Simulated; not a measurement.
## In3GaN4: what the electron mass says about interband coupling

All numbers below come from DFT r2SCAN, scalar-relativistic, plane waves, PAW.

Plane waves to 500 eV, a k mesh through Γ of 6×6×6 on the computed 16-atom cell and Gaussian smearing (0.01 eV); no spin polarisation.

Relaxed cell: P6_3mc, a = 6.906 Å, b = 6.906 Å, c = 5.590 Å, α = 90.00°, β = 90.00°, γ = 120.00°, 16 atoms in the primitive cell. Whether it is the stable form of this composition wasn't checked.

The direct gap at Γ is 0.418 eV, and at Γ the conduction band has a mass of 0.0526 mₑ and the lightest hole 0.0560 mₑ, both along x.

Use two-band k·p theory to get the Kane energy. As an exercise, what mass follows if the true gap is 1.5 times the computed one (semilocal functionals can miss by more, threefold or worse in zinc and cadmium oxides)?

Coupling to the valence top alone gives mₑ/m* = 1 + E_P/E_g, so E_P = E_g (mₑ/m* − 1) = 0.418 × (19.01 − 1) = 7.5 eV. The light hole is the mirror band, mₑ/mₗₕ = E_P/E_g − 1, and gives 7.9 eV; the spread shows what other bands add. Fits to experiment give about 15 to 31 eV for common tetrahedral semiconductors; the figure from the electron is a net one, lowered by higher conduction bands, and semilocal functionals tend to give less. The masses are differences over ±0.02 1/Å, where the band is already less curved, so E_P is about 7 % low. With E_P fixed and E_g = 0.63 eV the mass becomes 0.0769 mₑ: in this model the mass grows with the gap, in proportion where E_P ≫ E_g, which is why functionals that close gaps give light electrons. A correction that opens the gap also strengthens the coupling, so the true mass usually rises less. Remote bands and spin-orbit splitting are left out of the model.

Cost: 3 runs of about 12 core-minutes in all, on Intel Xeon Platinum 8488C (Sapphire Rapids) (shared hosts).

The electron and lightest-hole masses along x, 0.0526 and 0.0560 mₑ, are nearly equal, as expected when two bands curve mainly by repelling each other across a small direct gap. The conduction edge in such nitrides is largely cation s mixed with nitrogen s, while the valence top is mostly nitrogen p. Momentum along x couples the s-like state to the p orbital pointing the same way, making both carriers light; p states perpendicular to it lack this coupling and give heavier holes.

The gap of 0.418 eV is smaller than that measured for pure InN, although gallium should widen it. The likely cause is the semilocal functional, which places the s-like conduction edge too close to the valence top, probably helped by excessive p–d repulsion from indium. Even 0.63 eV is therefore probably too small for this composition, and 0.0769 mₑ illustrates the scaling rather than predicting the mass. Along the polar axis the electron couples to a different, crystal-field-shifted p state, so an isotropic mass doesn't follow from these values.
